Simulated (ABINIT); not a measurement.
# TaC (Fm-3m) in ABINIT: further runs, part 2 of 2

ABINIT 10.8.3 (patched build).

**3. Band structure, RPBE, spin-orbit coupling, no magnetisation**

run.abi

```
ndtset 2

pp_dirpath "./"
pseudos "Ta.GGA_PBE-JTH.xml, C.GGA_PBE-JTH.xml"

acell 5.9409148474 5.9409148474 5.9409148474
rprim
     0.0000000000     0.7071067812     0.7071067812
     0.7071067812     0.0000000000     0.7071067812
     0.7071067812     0.7071067812     0.0000000000
ntypat 2
znucl 73 6
natom 2
typat 1 2
xcart
     0.0000000000     0.0000000000     0.0000000000
     4.2008611750     4.2008611750     4.2008611750

ecut 20.0
pawecutdg 40.0

ixc 15

occopt 3
tsmear 0.05 eV

nspinor 2
nspden 1
pawspnorb 1

nstep 100

iomode 3
prtwf 0
prteig 0
prtebands 0
enunit 1
prtden1 1
prtvha1 1
prtvclmb1 1
prtpot1 1

kptopt1 4
ngkpt1 10 10 10
nshiftk1 1
shiftk1 0.0 0.0 0.0
nband1 26
tolvrs1 1.0e-9

iscf2 -2
getden2 1
nband2 34
nbdbuf2 2
tolwfr2 1.0e-12
kptopt2 -9
ndivsm2 6
prteig2 1
kptbounds2
     0.0000000000     0.0000000000     0.0000000000
     0.5000000000     0.0000000000     0.5000000000
     0.5000000000     0.2500000000     0.7500000000
     0.3750000000     0.3750000000     0.7500000000
     0.0000000000     0.0000000000     0.0000000000
     0.5000000000     0.5000000000     0.5000000000
     0.6250000000     0.2500000000     0.6250000000
     0.5000000000     0.2500000000     0.7500000000
     0.5000000000     0.5000000000     0.5000000000
     0.3750000000     0.3750000000     0.7500000000
```

Potentials or basis: JTH PAW PBE v2.0.

Run with:

```console
$ abinit run.abi > log 2>&1
```

Results (log left out):

```yaml
Free_energy: -1760.3511 eV
Pressure: 11.0 GPa
Band_gap_on_the_k_mesh: none (metal or under the smearing width)
Valence_electrons_inside_the_program's_atomic_spheres: Ta 10.71; C 2.50
```

Levels at the corners of the path, in eV from the Fermi level:
| point | band 14 | band 15 | band 16 | band 17 | band 18 | band 19 |
| --- | --- | --- | --- | --- | --- | --- |
| Γ | -1.43 | -1.06 | -1.06 | -0.59 | -0.59 | -0.37 |
| X | -4.53 | -1.87 | -1.87 | -1.48 | -1.48 | 2.67 |
| W | -5.22 | -4.69 | -4.69 | 1.66 | 1.66 | 1.70 |
| K | -4.85 | -3.77 | -3.77 | -0.56 | -0.56 | 3.20 |
| Γ | -1.43 | -1.06 | -1.06 | -0.59 | -0.59 | -0.37 |
| L | -5.53 | -5.40 | -5.40 | 2.77 | 2.77 | 2.79 |
| U | -4.85 | -3.77 | -3.77 | -0.56 | -0.56 | 3.20 |
| W | -5.22 | -4.69 | -4.69 | 1.66 | 1.66 | 1.70 |
| L | -5.53 | -5.40 | -5.40 | 2.77 | 2.77 | 2.79 |
| K | -4.85 | -3.77 | -3.77 | -0.56 | -0.56 | 3.20 |

Caveat: the PAW data sets were made with another functional, which shifts forces and pressure a little.

**4. Band structure, rPW86PBE, spin-orbit coupling, no magnetisation**

run.abi

```
# Datasets: ground state, then fixed potential
ndtset 2

# Pseudopotentials
pp_dirpath "./"
pseudos "Ta.GGA_PBE-JTH.xml, C.GGA_PBE-JTH.xml"

# Structure
acell 3*1.0 Angstrom
rprim
     0.0000000000     2.2230000000     2.2230000000
     2.2230000000     0.0000000000     2.2230000000
     2.2230000000     2.2230000000     0.0000000000
ntypat 2
znucl 73 6
natom 2
typat 1 2
xred
     0.0000000000     0.0000000000     0.0000000000
     0.5000000000     0.5000000000     0.5000000000

# Plane-wave basis
ecut 20.0
pawecutdg 40.0

# Exchange and correlation
ixc -144130

# Bands and occupations
occopt 3
tsmear 0.00183747

# Spin
nspinor 2
nspden 1
pawspnorb 1

# SCF cycle
nstep 100

# Output
iomode 3
prtwf 0
prteig 0
prtebands 0
prtden1 1

# Dataset 1
kptopt1 4
ngkpt1 10 10 10
nshiftk1 1
shiftk1 0.0 0.0 0.0
nband1 26
tolvrs1 1.0e-9

# Dataset 2: bands along G-X-W-K-G-L-U-W-L-K
iscf2 -2
getden2 1
nband2 34
nbdbuf2 2
tolwfr2 1.0e-12
kptopt2 -9
ndivsm2 5
prteig2 1
kptbounds2
     0.0000000000     0.0000000000     0.0000000000
     0.5000000000     0.0000000000     0.5000000000
     0.5000000000     0.2500000000     0.7500000000
     0.3750000000     0.3750000000     0.7500000000
     0.0000000000     0.0000000000     0.0000000000
     0.5000000000     0.5000000000     0.5000000000
     0.6250000000     0.2500000000     0.6250000000
     0.5000000000     0.2500000000     0.7500000000
     0.5000000000     0.5000000000     0.5000000000
     0.3750000000     0.3750000000     0.7500000000
```

Run with:

```console
$ abinit run.abi > log 2>&1
```

It converged, with:

```yaml
Free_energy: -1762.8336 eV
Pressure: 16.4 GPa
Band_gap_on_the_k_mesh: none (metal or under the smearing width)
Valence_electrons_inside_the_program's_atomic_spheres: Ta 10.71; C 2.53
```

Levels at the corners of the path, in eV from the Fermi level:
```tsv
point	band 13	band 14	band 15	band 16	band 17	band 18	band 19	band 20
Γ	-1.42	-1.42	-1.05	-1.05	-0.63	-0.63	-0.41	-0.41
X	-4.48	-4.48	-1.87	-1.87	-1.48	-1.48	2.66	2.66
W	-5.16	-5.16	-4.62	-4.62	1.63	1.63	1.68	1.68
K	-4.78	-4.78	-3.77	-3.77	-0.55	-0.55	3.16	3.16
Γ	-1.42	-1.42	-1.05	-1.05	-0.63	-0.63	-0.41	-0.41
L	-5.53	-5.53	-5.40	-5.40	2.73	2.73	2.75	2.75
U	-4.78	-4.78	-3.77	-3.77	-0.55	-0.55	3.16	3.16
W	-5.16	-5.16	-4.62	-4.62	1.63	1.63	1.68	1.68
L	-5.53	-5.53	-5.40	-5.40	2.73	2.73	2.75	2.75
K	-4.78	-4.78	-3.77	-3.77	-0.55	-0.55	3.16	3.16
```

Caveat: so large a pressure means that the cell lies far from this level's equilibrium, or that cutoff or potentials fall short; the potentials were made for another functional, which shifts forces and pressure.

**5. Equation of state, revPBE+D3(BJ)**

run.abi

```
# Datasets: one volume each
ndtset 7
getwfk -1
scalecart1 3*0.9795861087
scalecart2 3*0.9864848297
scalecart3 3*0.9932883884
scalecart4 3*1.0000000000
scalecart5 3*1.0066227096
scalecart6 3*1.0131594038
scalecart7 3*1.0196128224

# Pseudopotentials
pp_dirpath "./"
pseudos "Ta.GGA_PBE-JTH.xml, C.GGA_PBE-JTH.xml"

# Structure
acell 3.1437967492 3.1437967492 3.1437967492 Angstrom
rprim
     0.0000000000     0.7071067812     0.7071067812
     0.7071067812     0.0000000000     0.7071067812
     0.7071067812     0.7071067812     0.0000000000
ntypat 2
znucl 73 6
natom 2
typat 1 2
xred
     0.0000000000     0.0000000000     0.0000000000
     0.5000000000     0.5000000000     0.5000000000

# Plane-wave basis
ecut 20.0
pawecutdg 40.0

# k points
kptopt 1
ngkpt 10 10 10
nshiftk 1
shiftk 0.0 0.0 0.0

# Exchange and correlation
ixc 14
vdw_xc 7

# Bands and occupations
nband 13
occopt 3
tsmear 0.05 eV

# SCF cycle
nstep 100
tolvrs 1.0e-9

# Output
iomode 3
prtwf 1
prtden 0
prteig 0
prtebands 0
```

Potentials or basis: JTH PAW PBE v2.0.

Run with:

```console
$ abinit run.abi > log 2>&1
```

run.abo:

```text
.Version 10.8.3 of ABINIT
 DATASET    1 : space group Fm -3 m (#225); Bravais cF (face-center cubic)
================================================================================
 Values of the parameters that define the memory need for DATASET  1.
     intxc =       0    ionmov =       0      iscf =      17    lmnmax =      18
     lnmax =       6     mgfft =      24  mpssoang =       3    mqgrid =    3001
     natom =       2  nloc_mem =       2    nspden =       1   nspinor =       1
    nsppol =       1      nsym =      48    n1xccc =       1    ntypat =       2
    occopt =       3   xclevel =       2
       mpw =         610          nfft =       13824          nkpt =          47
 PAW method is used; the additional fine FFT grid is defined by:
   mgfftf=        36    nfftf =     46656
================================================================================
================================================================================
[... 71 lines left out ...]
 DATASET    7 : space group Fm -3 m (#225); Bravais cF (face-center cubic)
[... 1450 lines left out ...]
                      -0.0000000000E+00 -0.0000000000E+00 -0.0000000000E+00
            fcart5    -0.0000000000E+00 -0.0000000000E+00 -0.0000000000E+00
                      -0.0000000000E+00 -0.0000000000E+00 -0.0000000000E+00
[... 38 lines left out ...]
                       0.0000000000E+00  0.0000000000E+00  0.0000000000E+00
           xangst1     0.0000000000E+00  0.0000000000E+00  0.0000000000E+00
                       2.1776199197E+00  2.1776199197E+00  2.1776199197E+00
           xangst2     0.0000000000E+00  0.0000000000E+00  0.0000000000E+00
                       2.1929557765E+00  2.1929557765E+00  2.1929557765E+00
           xangst3     0.0000000000E+00  0.0000000000E+00  0.0000000000E+00
                       2.2080800875E+00  2.2080800875E+00  2.2080800875E+00
           xangst4     0.0000000000E+00  0.0000000000E+00  0.0000000000E+00
                       2.2230000001E+00  2.2230000001E+00  2.2230000001E+00
           xangst5     0.0000000000E+00  0.0000000000E+00  0.0000000000E+00
                       2.2377222835E+00  2.2377222835E+00  2.2377222835E+00
           xangst6     0.0000000000E+00  0.0000000000E+00  0.0000000000E+00
                       2.2522533547E+00  2.2522533547E+00  2.2522533547E+00
           xangst7     0.0000000000E+00  0.0000000000E+00  0.0000000000E+00
                       2.2665993043E+00  2.2665993043E+00  2.2665993043E+00
             xred      0.0000000000E+00  0.0000000000E+00  0.0000000000E+00
                       5.0000000000E-01  5.0000000000E-01  5.0000000000E-01
 Calculation completed.
```

Hardware: 1 thread of Arm Neoverse V1, shared host.

What came out:

```yaml
Equilibrium_volume: 10.88 Å³/atom
Bulk_modulus: 345 GPa
Pressure_derivative_of_the_bulk_modulus: 4.4
```

Energy against volume, from the lowest point:
```tsv
volume (Å³/atom)	energy (meV/atom)
10.326	32.10
10.546	10.48
10.766	0.17
10.985	0.00
11.205	8.92
11.425	25.79
11.645	50.18
```

Caveat: pressures at fixed basis lie under the slope of the energies; the PAW data sets were made with another functional, which shifts forces and pressure a little. The run has no spin-orbit coupling, so splittings on Ta are missing.

**6. The runs side by side**

| task | level | spin | cutoff (eV) | fine-grid cutoff | gap on the mesh (eV) | pressure (GPa) |
| --- | --- | --- | --- | --- | --- | --- |
| band structure | r2SCAN | off | 653 | 1251.72 eV | none | 5.5 |
| band structure | RPBE | SOC, no magnetisation | 544 | 1088.46 eV | none | 11.0 |
| band structure | rPW86PBE | SOC, no magnetisation | 544 | 1088.46 eV | none | 16.4 |
| equation of state | revPBE+D3(BJ) | off | 544 | 1088.46 eV | - | - |

Alike in all rows: potentials or basis JTH PAW PBE v2.0; cell as given; k mesh 10 × 10 × 10; smearing fermi-dirac 0.05 eV.

The pressure there spans 5.5 GPa (r2SCAN) to 16.4 GPa (rPW86PBE); a positive pressure means that this level wants a larger cell, a negative one a smaller.

Caveats: the PAW data sets were made with another functional, which shifts forces and pressure a little (some runs); spin-orbit coupling is left out, which moves the levels of the heavy elements (some runs); so large a pressure means that the cell lies far from this level's equilibrium, or that cutoff or potentials fall short (some runs); the potentials were made for another functional, which shifts forces and pressure (some runs); pressures at fixed basis lie under the slope of the energies (some runs).

Total energies depend on the potentials used, so only differences within one code and one set of settings carry meaning.
